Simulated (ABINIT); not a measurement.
SiOs:

```
CELL_PARAMETERS angstrom
2.93779 0.00000 0.00000
0.00000 2.93779 0.00000
0.00000 0.00000 2.93779
ATOMIC_POSITIONS crystal
Os 0.00000 0.00000 0.00000
Si 0.50000 0.50000 0.50000
```

The cell comes from a database or a generator and needn't be the stable form of this composition.

- Program: ABINIT 10.8.3 (patched build)
- Task: relaxation of cell and atoms
- Functional: PBE
- Potentials or basis: JTH PAW PBE v2.0
- Cutoff: 408 eV
- k mesh: 7 × 7 × 7
- Occupations: fermi-dirac, width 0.05 eV
- Spin: spin-orbit coupling, no magnetisation

At the start: pressure 7.2 GPa; volume 12.68 Å³/atom.

Task: Where does the relaxation end?

Result: Over 4 steps the energy falls by 6.6 meV/atom and the volume is 12.98 Å³/atom (+2.4 %); space group Pm-3m (No. 221, to 0.05 Å).

Step by step:
| step | energy change (eV) | largest force (eV/Å) | pressure (GPa) | volume (Å³) |
| --- | --- | --- | --- | --- |
| 1 | 0.0000 | 0.0000 | 7.21 | 25.35 |
| 2 | -0.0132 | 0.0000 | 0.46 | 25.92 |
| 3 | -0.0133 | 0.0000 | 0.02 | 25.96 |
| 4 | -0.0133 | 0.0000 | 0.00 | 25.96 |

Final structure:
```
CELL_PARAMETERS angstrom
2.96092 0.00000 0.00000
0.00000 2.96092 0.00000
0.00000 0.00000 2.96092
ATOMIC_POSITIONS crystal
Os 0.00000 0.00000 0.00000
Si 0.50000 0.50000 0.50000
```

The PBE cell relaxation with spin-orbit coupling behind this (2 atoms in its input) took 73 s on one thread of Arm Neoverse V1. Command: `abinit run.abi > log 2>&1`. The host was shared with other jobs.
